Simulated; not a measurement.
**YNbO4: reading a single point**

```xyz
12
Lattice="-0.1535 5.4575 3.5017 3.6398 0.0000 3.5017 3.9469 0.0000 -3.5017" Properties=species:S:1:pos:R:3 pbc="T T T"
Y     2.6531    4.1073    4.3772
Y     4.7801    1.3502   -0.8754
Nb    2.8066    3.9054    0.8754
Nb    4.6265    1.5521    2.6263
O     4.5528    3.0758    0.7511
O     1.0604    3.0758    0.9997
O     2.8803    2.3816    2.7506
O     6.3727    2.3816    2.5020
O     3.0941    5.0198    2.2877
O     6.1590    5.0198    2.9649
O     4.3391    0.4377    1.2141
O     1.2742    0.4377    0.5368
```

The numbers come from plane-wave PAW DFT: PBE, no spin polarisation, 420 eV, 5×5×5 Γ-centred k points, cold occupations (width 0.1229 eV). Nothing was relaxed.

**Electronic structure.** The gap is 3.71 eV, indirect (the least direct gap found is 3.85 eV).
**Charges.** Bader charges in e: Y +2.24, Nb +2.70, O -1.27 to -1.20. In the mean Nb gives up most and O takes most.
**Band edges.** Within 0.7 eV of the edges, the states project mainly on O p (94 %) below the gap and on Nb d (67 %) and O p (20 %) above it.
**Formation energy.** -3.16 eV an atom against the elements' usual phases (free molecules for gases, crystals otherwise, with no correction for O₂ or N₂), so it is bound against them; other compounds may still compete. Relaxing would lower it.
**Forces.** The largest is on Nb3 (and as large on other atoms): 1.26 eV/Å, components (0.00, -1.26, 0.00). It makes 128° with the line to a nearest neighbour, O9 at 1.82 Å.
**Contacts.** Nb–O at 1.82 Å: least valence density 1.33 e/Å³ and ELF 0.34 there. Y–O at 2.30 Å: least valence density 0.40 e/Å³ and ELF 0.16 there. These are pseudo-fields; inside the PAW spheres they differ from the all-electron ones.
**Stress.** The pressure is 8.0 GPa (compression positive), so with the atoms held at these fractions the cell would first expand; the forces are large, so a full relaxation may end otherwise. The principal stresses 5.6, 8.2, 10.2 GPa differ, so its shape would change too.

Origin: a database entry at a rescaled volume.

Run time: the run behind this (12 atoms in its input) took 92 s on one thread (processor not recorded). The program was a development build.
